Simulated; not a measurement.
# CrTe2 (P-3m1): equation of state

One table from this session's results is given with a row withheld; the runs are named, their logs left out.

Computed with an electronic-structure code (DFT PBE, scalar-relativistic, plane waves, PAW, unless a step's input says otherwise).

The runs add the D3(BJ) dispersion term to the functional named. Spin polarisation is switched off on purpose; where the compound carries moments, volume, stiffness and gap are then not the real material's.

### Starting point

It takes space group P-3m1 (No. 164, trigonal). Conventional cell: a = 3.536 Å, b = 3.536 Å, c = 6.238 Å, α = 90.00°, β = 90.00°, γ = 120.00°. Cr (site symmetry -3m) has 6 Te at 2.63 Å as nearest neighbours. Around Te (site symmetry 3m) lie 3 Cr at 2.63 Å.

Structure file:

```
Cr Te
1.0
     3.53615    0.00000    0.00000
    -1.76808    3.06240    0.00000
     0.00000    0.00000    6.23806
Cr Te
1 2
Direct
  0.00000 0.00000 0.50000
  0.33333 0.66667 0.23511
  0.66667 0.33333 0.76489
```

This cell comes from an earlier session at PBE: 22.518 Å³/atom at -0.01 GPa, on a 12×12×6 mesh.

Volume factors to run: 0.980, 1.020, 0.960, 1.040.

Set-up of the first run:

The input, input.yaml:

```yaml
crystal:
  lattice:
    - [3.512420258, 0.0, 0.0]
    - [-1.756210129, 3.0418451722, 0.0]
    - [0.0, 0.0, 6.1961916081]
  atoms:
    - { symbol: Cr, position: [0.0, 0.0, 0.5] }
    - { symbol: Te, position: [0.3333333333, 0.6666666667, 0.2351133243] }
    - { symbol: Te, position: [0.6666666667, 0.3333333333, 0.7648866757] }
basis:
  ecutwfc: 420
  ecutrho_ratio: 4
kpoints:
  mp_grid: { grid: [12, 12, 6] }
hamiltonian:
  xc: pbe
  dispersion: d3bj
scf:
  occupations: { method: gaussian, width: 0.05 }
output:
  forces: true
  stress: true
  eigenvalues: true
relax:
  f_tol: 0.01
  max_steps: 40
  cell: { stress_tol: 0.1, fix: [volume] }
```

The run is started by

```
dft run input.yaml --threads 1 --pin off --max-ram 2560MiB --backend cpu --events-out ev --progress --plain --runs-dir out
```

Among the steps run: At 0.980 of the relaxed volume; Scaling the volume by 1.020; Scaling the volume by 0.960; Volume × 1.040.

One of the session's tables, all rows but one given; the rest of the session is left out.

It belongs to the step «Energy and pressure against volume». 

| volume (Å³/atom) | energy (meV/atom) | pressure (GPa) |
| --- | --- | --- |
| 21.617 | 10.28 | 4.21 |
| 22.067 | ? | ? |
| 22.518 | 0.00 | -0.01 |
| 22.968 | 1.33 | -0.67 |
| 23.418 | 2.44 | -0.59 |

Q: Estimate the row for volume (Å³/atom) = 22.067 from the others.

Worked estimate for «energy (meV/atom)». A straight line through the neighbours (21.617, 10.28) and (22.518, 0.00) gives 10.28 + (0.00 − 10.28) × (22.067 − 21.617) / (22.518 − 21.617) = 5.15; a parabola fitted to 3 rows on both sides gives 2.99.

**Answer.** energy (meV/atom): 2.22; pressure (GPa): 1.84. In «energy (meV/atom)» the line misses by +2.93 and the parabola by +0.77.

Caveats from the session: Warnings in the runs' records: dispersion switch in reach, relaxed geometry near dispersion switch.

Time and hardware: 5 of the runs behind this (inputs of 3 atoms) took 84 s to 2.1 min of wall time each (median 1.8 min), on one thread of AMD EPYC 7R43 (Zen 3). The hosts were shared, and the program was a development build.
